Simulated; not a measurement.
**Elastic constants of InGaP2: input and output**

Computed with an electronic-structure code, DFT PBEsol, scalar-relativistic, plane waves, PAW.

Launched with:
```bash
dft run input.yaml --threads 2 --pin off --max-ram 6144MiB --backend cpu --events-out ev --progress --plain --runs-dir out
```

Input (bare energies are in eV):
```yaml
crystal:
  lattice:
    - [1.9994712487, 1.1543952636, 6.5614338304]
    - [-1.9994712487, 1.1543952636, 6.5614338304]
    - [0.0, -2.3087905275, 6.5614338303]
  atoms:
    - { symbol: In, position: [0.5007169909, 0.5007169909, 0.5007169909] }
    - { symbol: Ga, position: [5.79411e-05, 5.79411e-05, 5.79411e-05] }
    - { symbol: P, position: [0.119364099, 0.119364099, 0.119364099] }
    - { symbol: P, position: [0.6298599689, 0.6298599689, 0.6298599689] }
basis:
  ecutwfc: 420
kpoints:
  mp_grid: { grid: [12, 12, 12] }
hamiltonian:
  xc: pbesol
scf:
  occupations: { method: fixed }
output:
  forces: true
  stress: true
  eigenvalues: true
  polarization: {}
elastic:
  mode: clamped_ion
  stencil: two_point
```

From the output:
```
--- Elastic constants: 3 strain directions × 2 members + reference (group order 6) ---
  dense FFT box of the reference and of every strained cell: 48×48×48
  strains applied: 11, 33, 23; error gains: componentwise 1.00 (the most a stress slope's error grows in a printed constant), spectral 1.41 (1 for all six strains in a standard setting)
  C = ∂σ_k/∂η_j (tension-positive GPa; Voigt order 11 22 33 23 13 12):
       157.907     38.891     23.741    -23.898      0.000      0.000
        38.891    157.907     23.741     23.898      0.000      0.000
        23.748     23.748    181.917     -0.000      0.000      0.000
       -23.899     23.899     -0.000     44.795      0.000      0.000
        -0.000      0.000     -0.000     -0.000     44.795    -23.899
         0.000     -0.000      0.000      0.000    -23.898     59.508
  reference stress σ⁰ (GPa):      0.001      0.001     -0.002      0.000     -0.000     -0.000
  C* (energy form; C + prestress term) asymmetry max|C*_kj − C*_jk| = 4.366e-3 GPa — a small one proves nothing (zero by symmetry where the batch's group is 432, −43m or m−3m); a large one is finite-difference/SCF noise where every solve ...
  moduli (Voigt/Reuss/Hill, GPa): K = 74.50/74.46/74.48   G = 57.24/44.45/50.85   E = 124.26   ν = 0.222
  mechanically stable: yes (min eigenvalue of sym C = 27.15 GPa)
  e, the proper piezoelectric tensor (elastic.mode: clamped_ion; C/m²; rows x y z; Voigt order 11 22 33 23 13 12):
      -0.00000    0.00000   -0.00000    0.00000    0.47590   -0.66899
      -0.66899    0.66899    0.00000    0.47590    0.00000    0.00000
       0.47313    0.47313   -0.90802    0.00000    0.00000    0.00000
  ±, each entry's uncertainty from the finite density of the strings (C/m²), an estimate: the size of the correction for it that the entry includes:
       0.00000    0.00000    0.00000    0.00000    0.00162    0.00270
       0.00270    0.00270    0.00000    0.00162    0.00000    0.00000
       0.01660    0.01660    0.00077    0.00000    0.00000    0.00000
  the group's symmetry takes up to 6.9e-6 C/m² out of the measured responses: error of the strings' finite density and of the mesh across them, as far as it breaks the symmetry (raise kpoints.mp_grid and any string_points); the largest step ...
  strain η (Voigt 11):  stress-route row diagonal C_11 = 157.91 GPa, energy-path curvature d²(F+E_count+ΔE)/dδ²/Ω₀ = 157.88 GPa
         δ    σ_11 (GPa) F (eV) n_scf n_hpsi n_pw
    -2.000e-3      -0.3174      -10749.7795231      12  298674   1797
     2.000e-3       0.3143      -10749.7795238      11  294194   1803
  strain η (Voigt 33):  stress-route row diagonal C_33 = 181.92 GPa, energy-path curvature d²(F+E_count+ΔE)/dδ²/Ω₀ = 181.94 GPa
         δ    σ_33 (GPa) F (eV) n_scf n_hpsi n_pw
    -2.000e-3      -0.3691      -10749.7794924      12  119607   1797
     2.000e-3       0.3586      -10749.7794969      11  116973   1801
  strain η (Voigt 23):  stress-route row diagonal C_44 = 44.80 GPa, energy-path curvature d²(F+E_count+ΔE)/dδ²/Ω₀ = 44.82 GPa
         δ    σ_23 (GPa) F (eV) n_scf n_hpsi n_pw
    -2.000e-3      -0.0898      -10749.7796513      10  263722   1799
     2.000e-3       0.0894      -10749.7796513      10  263947   1799
--- Formal polarisation (Berry phase): one branch of a lattice of values; only differences between neighbouring runs are physical ---
  axis mesh electronic ionic p = total spread (rad) least overlap resolved gap  δp at fixed H ≤   (phases in cycles; p mod 1; gap in eV; gap and δp judge the states as solved, not the mesh's step, its ...
  b1    12×12×12        0.99882934    10.25619446    11.25502380      0.317716         0.8443        0.6572           1.3e-5
  b2    12×12×12        0.99882934    10.25619446    11.25502380      0.317716         0.8443        0.6572           1.3e-5
  b3    12×12×12        0.99882934    10.25619446    11.25502380      0.317716         0.8443        0.6572           1.3e-5
  quantum along a1:   0.07654668 e/Å² =   122.641305 µC/cm²
  quantum along a2:   0.07654668 e/Å² =   122.641305 µC/cm²
  quantum along a3:   0.07654668 e/Å² =   122.641305 µC/cm²
  P = ( -0.00000000,  -0.00000000,   2.43807310) e/Å² = (   -0.000000,    -0.000000,  3906.223746) µC/cm²  (mod the quanta)
```

Time: 11 min on 2 threads of Intel(R) Xeon(R) Platinum 8175M CPU @ 2.50GHz (Skylake/Cascade Lake), on a shared host, peak memory 1.7 GiB.

Clamped-ion constants are upper bounds: once the atoms relax, a strain can turn out softer or unstable.